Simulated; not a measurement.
**ScTe: all-electron results**

```
Sc Te
1.0
     4.16335    0.00000    0.00000
    -2.08168    3.60557    0.00000
     0.00000    0.00000    6.88288
Sc Te
2 2
Direct
  0.00000 0.00000 0.00000
  0.00000 0.00000 0.50000
  0.33333 0.66667 0.25000
  0.66667 0.33333 0.75000
```

Atoms are numbered in the order listed.

Structure from Materials Project entry mp-10026 (possibly hypothetical), not relaxed further.

Spin–orbit coupling is left out, though it moves levels of the heavy atoms by tenths of an eV or more.

Methods: DFT, r2SCAN, all-electron LAPW, scalar-relativistic; DFT, r2SCAN, PAW with the program's default frozen-core files, scalar-relativistic.

For LAPW: a Γ-centred 10×10×6 k mesh, Fermi–Dirac smearing of 0.03 eV, basis error target 1 meV/atom, no spin polarisation. PAW takes a cutoff of 500 eV at this cell (files made with PBE, cores remade for this functional). The runs share mesh, smearing and spin set-up. Values come from LAPW unless marked.

| Quantity | Value |
| --- | --- |
| Density of states at the Fermi level (0.2 eV bin) | 2.60 states/eV per cell |
| Pressure at this cell | -0.33 GPa |
| Löwdin charges (with 0.25 e of the cell spilling out of the atomic basis, so their sizes and signs hang on that basis) | Sc1 0.54, Te3 -0.41 e |
| Band gap | none: bands cross the Fermi level, a metal |
| Volume per atom | 174.3 bohr³ |

**Question.** Give the computed value. Bader charges (from the PAW run).

**Answer.** Sc1 +1.47, Te3 -1.47 e.

**Question.** Stress xx, yy, zz (compression positive): what does the calculation give?

**Answer.** -0.23, -0.23, -0.51 GPa.

Of two timed runs behind this (inputs of 4 atoms), the shorter needed 59 s of wall time and the longer 62 s, on one thread (processor not recorded). The program was a development build.
